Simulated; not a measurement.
H2S on a (111) slab of TaN (Fm-3m (No. 225)), 6 planes, outer planes N (top) and Ta (bottom), 1 a cell of 33.3 Å², relaxed and still whole (its atoms last):

```xyz
27
Lattice="6.2015 0.0000 0.0000 -3.1007 5.3706 0.0000 0.0000 0.0000 26.3558" Properties=species:S:1:pos:R:3 pbc="T T T"
Ta    0.0000    1.7902    8.0000
Ta   -1.5504    4.4755    8.0000
Ta    3.1007    1.7902    8.0000
Ta    1.5504    4.4755    8.0000
N     1.5504    0.8951    9.2659
N     0.0000    3.5804    9.2659
N     4.6511    0.8951    9.2659
N     3.1007    3.5804    9.2659
Ta    1.5504    2.6853   10.5317
Ta    3.1007    0.0000   10.5317
Ta   -1.5504    2.6853   10.5317
Ta    0.0000    0.0000   10.5317
N     3.1004    1.6654   11.7935
N     1.5402    4.5903   11.8000
N     0.0001    1.6755   11.7990
N    -1.5387    4.5890   11.8000
Ta    3.1008    3.4971   12.9447
Ta    4.6560    0.8179   13.3919
Ta    0.0046    3.4860   13.0042
Ta    1.5547    0.8189   13.3976
N    -1.5493    2.6491   14.0490
N     0.0030   -0.0715   14.1522
N     1.5524    2.6491   14.0455
N     3.1051   -0.0772   14.1619
S    -3.4616    3.2908   17.0695
H    -2.5454    3.7103   17.9731
H    -2.4957    3.0135   16.1611
```

Level of theory: DFT PBE+D3(BJ), scalar-relativistic, plane waves, PAW. Cutoff 420 eV; k points 4×4×1 on the computed 27-atom cell (Γ-centred); Gaussian smearing, width 0.10 eV; no spin polarisation. A dipole correction removes the field between periodic images along c.

It binds with 0.59 eV a molecule against the clean slab and the free molecule (no zero-point or thermal terms); its shortest contact is H–N 2.34 Å. Take first-order desorption with no barrier to adsorption, no reaction on the face and an assumed prefactor of 10^13 s⁻¹.

(1) How long does a molecule stay at 300 K?

(2) Where does its peak lie in a desorption experiment heated at 5 K/s?

(3) Is this physisorption or chemisorption?

## Answers

(1) τ = ν⁻¹·exp(E/k_BT) with k_BT = 0.0259 eV: E/k_BT = 22.8, so τ ≈ 8×10^-4 s. At about one hit a site a second (10⁻⁶ mbar) the coverage is near τ × 1 s⁻¹, so a layer needs roughly 1×10^-3 mbar.

(2) The peak obeys E/(k_B·T_p²) = (ν/β)·exp(−E/k_BT_p). Solving gives T_p ≈ 226 K (E/k_BT_p = 30.3). An error of 0.1 eV in E moves it by about 38 K, and larger molecules have larger prefactors, which lowers it.

(3) The tightest contact, S–Ta 4.15 Å, is 1.51 times the sum of covalent radii, and deformation and lateral interaction add up to -0.31 eV; under 0.01 e cross the plane between them. This is physisorption.

The reference crystal is the rock-salt form of TaN, which isn't its usual structure.

Wall-clock times, where recorded: PBE+D3(BJ) cell relaxation (2 atoms), 6.8 s on 4 threads; PBE+D3(BJ) single point (3 runs, 3 to 27 atoms), 4 to 32 s each on 4 threads; PBE+D3(BJ) relaxation (4 runs, 3 to 27 atoms), 29 s to 15 min each on 1 to 4 threads. They ran on Arm Neoverse V1 or Intel Xeon Platinum 8259CL (Skylake/Cascade Lake), where recorded. Launch command of the longest: `dft run input.yaml --threads 4 --pin off --max-ram 10240MiB --backend cpu --events-out ev --progress --plain --runs-dir out`. The times give a sense of scale, and aren't a controlled comparison. Some hosts were shared, and the program was a development build.
